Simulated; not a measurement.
## MgTl under pressure: fit and missing row

MgTl, Pm-3m, a = 3.622 Å. The structure is a COD entry; whether it is the stable form wasn't checked. The program: PBEsol, PAW, 420 eV, Γ-centred 12×12×12 mesh on 2 atoms, Gaussian smearing 0.10 eV; no spin polarisation. Cell and atoms are relaxed at each pressure, and no other structure is tried, so the rows at high pressure may lie past a change of phase.

| V (Å³/atom) | P (GPa) |
| --- | --- |
| ? | 59.96 |
| 16.928 | 30.03 |
| 18.989 | 15.05 |
| 20.571 | 8.00 |
| 22.284 | 2.99 |
| 23.768 | 0.00 |
| 26.073 | -2.93 |

Question: Take V0 = 23.768 Å³/atom, fit the third-order Birch–Murnaghan form to the other rows, and predict the missing volume.

Answer: With the Eulerian strain f = ½[(V0/V)^(2/3) − 1] and y = P/[3f(1 + 2f)^(5/2)], the form is the line y = B0 + 1.5 B0 (B0′ − 4) f. Rows (f, y): 0.12694, 44.8; 0.08072, 42.8; 0.05055, 41.5; 0.02196, 40.8; -0.02992, 38.1. Means f = 0.05005, y = 41.600; Σ(Δf)² = 0.01404, ΣΔfΔy = 0.5852; the slope is their ratio. y = 39.51 + 41.69 f GPa, so B0 = 39.5 GPa and B0′ = 4 + 2 × (41.69)/(3 × 39.51) = 4.70. P = 59.96 GPa is met at f = 0.18911 (y = 47.39), so V = V0 (1 + 2f)^(−3/2) = 14.690 Å³/atom. The run gave 14.703 Å³/atom, so the fit is 0.013 Å³/atom too low, within twice the rms miss on the fitted rows (0.009 Å³/atom). The form still works here, 91 % of the fitted range beyond its end.

The mesh isn't the same in all rows (12×12×12, 14×14×14). Spin–orbit coupling is left out, which can shift energies with elements as heavy as these.

Timing: 7 of the runs behind this (inputs of 2 atoms) took 6.5 to 19 s of wall time each (median 14 s), on one thread of Arm Neoverse V1. Among them: PBEsol cell relaxation, 15 s. Launch command: `dft run input.yaml --threads 1 --pin off --max-ram 2560MiB --backend cpu --events-out ev --progress --plain --runs-dir out`. The hosts were shared, so the times are rough. The program was a development build.
